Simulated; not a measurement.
Input of a run:

The input input.yaml:

```yaml
crystal:
  lattice:
    - [1.9998985427, 1.154641962, 3.1223286876]
    - [-1.9998985427, 1.154641962, 3.1223286876]
    - [0.0, -2.309283924, 3.1223286876]
  atoms:
    - { symbol: Bi, position: [0.007272, 0.007272, 0.007272] }
    - { symbol: O, position: [0.267728, 0.267728, 0.267728] }
hamiltonian:
  xc: pbesol
  pseudopotentials: { kind: paw }
kpoints:
  mp_grid: { grid: [8, 8, 8] }
scf:
  occupations: { method: fermi_dirac, width: 0.05 }
output:
  forces: true
  stress: true
elastic:
  mode: relaxed_ion
  stencil: two_point
```

Potentials or basis: built-in PAW.

The run is started by

```bash
$ dft run input.yaml --threads 2 --pin off --max-ram 5632MiB --backend cpu --events-out ev --progress --plain --runs-dir out
```

Problem. Predict the Voigt bulk modulus.

Solution. 73 GPa.

Problem. Estimate the band gap on the k mesh.

Solution. None (metal or under the smearing width).

Problem. Predict the pressure.

Solution. -2.9 GPa.

Elastic tensor in Voigt notation (GPa, in the Cartesian axes of the cell as first typed):
```
85 80 64 -5  0  0
80 85 64  5  0  0
65 65 72  0  0  0
-5  5  0 -2  0  0
 0  0  0  0 -2 -5
 0  0  0  0 -5  2
```

Caveat: the elastic tensor has a negative eigenvalue, so either the cell is unstable as it stands or the mesh is too thin; the pressure holds a Pulay correction of +0.3 GPa for the finite cutoff; spin-orbit coupling is left out, which moves the levels of the heavy elements; an odd number of electrons without spin polarisation forces a metal; a magnetic or distorted state may lie lower; the PAW data sets come from PBE, with cores solved anew for the run's functional, which leaves a small shift of forces and pressure.

Run time: the PBEsol elastic-constant run behind this (2 atoms in its input) took 2 min of wall time on 2 threads of Arm Neoverse V1, with a peak memory of 0.44 GiB. The host was shared, and the program was a development build.
